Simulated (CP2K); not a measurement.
Crystal: CuO (Tenorite).

```
Cu O
1.0
     2.90398    0.00000    0.00000
     0.88211    2.76677    0.00000
    -0.69480   -0.50774    5.05944
Cu O
2 2
Direct
  0.49680 0.00320 0.50000
  0.00320 0.49680 0.00000
  0.40560 0.57140 0.75370
  0.57140 0.40560 0.25370
```

Base run:

| Property | Result |
| --- | --- |
| Program | CP2K 2026.2 |
| Functional | PBE |
| Potentials or basis | POTENTIAL_UZH Cu GTH-PBE-q11, O GTH-PBE-q6; TZVP-MOLOPT-PBE-GTH basis |
| Density cutoff | 8163 eV |
| k mesh | 10 × 10 × 5 |
| Occupations | fermi-dirac, width 0.05 eV |
| Spin | no spin polarisation |

Its results: band gap on the k mesh none (metal or under the smearing width); pressure 8.8 GPa; largest force 0.864 eV/Å.

Question: The run is repeated on the same cell with these changes: functional from PBE to PBEsol; eps_default from 1.0E-10 to 1.0E-9. What comes out?

Answer: Band gap on the k mesh none (metal or under the smearing width); pressure 1.2 GPa; largest force 0.806 eV/Å.

Caveats: the basis of atomic orbitals isn't converged, which shifts pressures, moduli and gaps; the run has no spin polarisation; semilocal functionals often make such compounds metallic where correlation or magnetic order opens a gap, which also shifts bond lengths; the potentials were made for another functional, which shifts forces and pressure (some runs).

Wall-clock times with 4 atoms in the input: PBEsol band structure, 63 s on 4 MPI ranks of Arm Neoverse V2; PBE single point, 99 s on 2 MPI ranks of Intel Xeon 6975P-C (Granite Rapids). Launch command of the longer: `OMP_NUM_THREADS=1 mpirun -n 2 cp2k.psmp -i cuo_scf.inp -o cuo_scf.out`. The times give a sense of scale, and aren't a controlled comparison. The hosts were shared, so the times are rough.
